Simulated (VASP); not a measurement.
# KNbO3 in VASP: the effect of strain

Crystal: KNbO3.

```
CELL_PARAMETERS angstrom
3.99600 0.00000 0.00000
0.00000 3.99600 0.00000
0.00000 0.00000 3.90048
ATOMIC_POSITIONS crystal
Nb 0.50000 0.50000 0.50000
K 0.00000 0.00000 0.01800
O 0.00000 0.50000 0.54000
O 0.50000 0.00000 0.54000
O 0.50000 0.50000 0.04400
```

Measurements of this composition are mostly on another form, of space group No. 38.

The cell isn't the ideal one: strain = -0.04.

Alike in all runs:

* Program: VASP 6.6.1
* Task: single point
* Functional: PBE
* Potentials or basis: VASP PAW PBE potentials, release 64 (Nb_sv, K_sv, O)
* Cutoff: 520 eV
* k mesh: 5 × 5 × 5
* Occupations: fermi-dirac, width 0.05 eV
* Spin: no spin polarisation
* Strain kind: uniaxial_z
* Further INCAR settings: ALGO = Normal; EDIFF = 1e-07

Task: One run gave: gap on the mesh 1.75 eV; pressure 7.3 GPa; largest force 0.92 eV/Å. Which strain did it use?
A. -0.01
B. -0.02
C. 0.01
D. 0
E. 0.02

Result: B.

```csv
strain,gap on the mesh (eV),pressure (GPa),largest force (eV/Å)
-0.04,1.77,12.2,1.83
-0.02,1.75,7.3,0.92
-0.01,1.74,5.2,0.53
0,1.74,3.2,0.17
0.01,1.73,1.4,0.22
0.02,1.72,-0.3,0.54
0.04,1.70,-3.2,1.10
```

Caveats: an odd mesh through Γ misses points on the zone boundary, where band edges often lie; forces of over 1 eV/Å show positions far from the minimum, so gaps and moduli don't describe the material at rest (some runs).

Cost: 7 timed runs behind this (PBE single point; inputs of 5 atoms) took 37 to 54 s of wall time each (median 48 s), on one MPI rank of Intel Xeon Platinum 8375C (Ice Lake). Launch command: `mpirun -np 1 vasp_std > vasp.out`. The hosts were shared, so the times are rough.
